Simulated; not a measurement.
Calculated electric field gradients for La2SnS5

The cell is a computed structure from the Materials Project (it need not be an observed phase), taken as it stands.

```
La Sn S
1.0
     7.98390    0.00000    0.00000
     0.00000   11.33406    0.00000
     0.00000    0.00000    4.01898
La Sn S
4 2 10
Direct
  0.57506 0.16886 0.50000
  0.42494 0.83114 0.50000
  0.07506 0.33114 0.50000
  0.92494 0.66886 0.50000
  0.50000 0.50000 0.00000
  0.00000 0.00000 0.00000
  0.68724 0.43069 0.50000
  0.31276 0.56931 0.50000
  0.18724 0.06931 0.50000
  0.81276 0.93069 0.50000
  0.85766 0.20156 0.00000
  0.14234 0.79844 0.00000
  0.50000 0.00000 0.00000
  0.00000 0.50000 0.00000
  0.64234 0.70156 0.00000
  0.35766 0.29844 0.00000
```

Atom numbers follow the list; atoms alike are taken as one site, whose name carries the number of the first.

Computed with an electronic-structure code: DFT, r2SCAN, plane waves and PAW, scalar-relativistic, 500 eV cutoff, Γ-centred 4×3×8 k-points, Fermi–Dirac smearing 0.05 eV.

V_zz is the principal component of the electric field gradient with the largest magnitude, η = (V_xx − V_yy)/V_zz and C_Q = eQV_zz/h. Directions are in the Cartesian axes of the cell vectors above, for the atom listed; none is given where the gradient is under 0.02 or η is above 0.95.

```
site  first atom                                           first shell  V_zz (10²¹ V/m²)     η  direction of V_zz (x, y, z)
  La           1                                    9 S at 2.84–3.30 Å              6.59  0.20              0.95 -0.32 0.00
  Sn           5                                    6 S at 2.55–2.62 Å              4.30  0.61              0.91 -0.42 0.00
  S7           7  2 Sn at 2.62 Å, angle 100°; also 3 La at 3.10–3.30 Å              8.51  0.88               0.00 0.00 1.00
 S11          11                   1 Sn at 2.55 Å, 4 La at 3.03–3.04 Å              6.31  0.19              -0.45 0.89 0.00
 S13          13                                        4 La at 2.84 Å             -3.57  0.36              0.94 -0.35 0.00
```

At S11 V_zz points along its shortest bond, to Sn (within 1°).

Without spin–orbit coupling (the program notes it for La and Sn) the gradients can shift by some per cent, and by up to a factor of two, as the program warns. With a gap of 0.22 eV under a smearing of 0.05 eV the band edges are partly filled, so small gradients can hang on the smearing and the k-mesh. With these PAW files V_zz is typically within 2 to 3 % of all-electron values, but misses above 10 % occur on Sn.

Run time: the run behind this (16 atoms in its input) took 1.7 min on one thread of Intel Xeon 6975P-C (Granite Rapids). Command: `dft run input.yaml --threads 1 --pin off --max-ram 2560MiB --backend cpu --events-out ev --progress --plain --runs-dir out`. The host was shared, and the program was a development build.
